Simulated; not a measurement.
NbN: frozen-core PAW against all-electron methods

```yaml
crystal:
  lattice:
    - [2.96700, 0.00000, 0.00000]
    - [-1.48350, 2.56950, 0.00000]
    - [0.00000, 0.00000, 5.42724]
  atoms:
    - { symbol: Nb, position: [0.33333, 0.66667, 0.25000] }
    - { symbol: Nb, position: [0.66667, 0.33333, 0.75000] }
    - { symbol: N, position: [0.00000, 0.00000, 0.00000] }
    - { symbol: N, position: [0.00000, 0.00000, 0.50000] }
```

Atom numbers follow the list: Nb1, Nb2, N3, N4.

The cell comes from COD entry 1539168, which wasn't checked; take it as a given geometry. The listed cell was then made from it by scaling, straining or moving an atom.

Levels of theory: DFT, LDA, PAW with the program's default frozen-core files, scalar-relativistic; DFT, LDA, all-electron LAPW, scalar-relativistic.

For PAW: a Γ-centred 13×13×6 k mesh, Fermi–Dirac smearing of 0.03 eV, cutoff 420 eV, no spin polarisation; the PAW files were made with PBE, and the program remakes their frozen cores for this functional. LAPW targets a basis error of 0.5 meV/atom. The runs share mesh, smearing and spin set-up. Plane-wave (PAW) pressures include the program's estimate of the Pulay term.

Stress and pressure are positive in compression.

PAW results:

| quantity | PAW |
| --- | --- |
| pressure (GPa) | -2.75 |
| stress xx (GPa) | -5.66 |
| stress zz (GPa) | 3.08 |

Task: What does all-electron LAPW give for the same quantities?

Result: 
```csv
quantity,LAPW
pressure (GPa),-2.70
stress xx (GPa),-5.58
stress zz (GPa),3.07
```

Of two timed runs behind this (inputs of 4 atoms), the shorter took 3.2 s of wall time and the longer 43 s, on one thread of Intel Xeon Platinum 8488C (Sapphire Rapids). Launch command: `dft run input.yaml --threads 1 --pin off --max-ram 4096MiB --backend cpu --events-out ev --progress --plain --runs-dir out`. The hosts were shared, so the times are rough. The program was a development build.
